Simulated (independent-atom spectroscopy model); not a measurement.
# Electron backscattering and penetration of Sr₃MgTa₂O₉

Material: Sr₃MgTa₂O₉, density 6.608 g/cm³ (from a DFT-relaxed cell). Simulated by single-scattering Monte Carlo in a thick homogeneous target (6000 tracks per energy, so values carry statistical noise): Dirac partial-wave elastic cross sections of free atoms and continuous slowing down by the Joy-Luo formula, without straggling or secondary electrons. Tracks are followed down to 3 % of the beam energy or 100 eV, whichever is larger.

Beam tilt 0° from the normal.

```
beam (keV)  backscatter coefficient  mean exit energy / beam energy  depth holding 99 % of tracks (nm)  median deposition depth (nm)  radius holding 90 % of exits (nm)
        10                     0.34                            0.72                                470                           150                                240
        15                     0.35                            0.73                                900                           270                                480
        50                     0.36                            0.72                               6300                          1900                               3500
```

Run: 2.4 s of CPU time on 1 thread of Intel(R) Xeon(R) Processor @ 2.60GHz (shared host), peak memory 0.87 GiB.
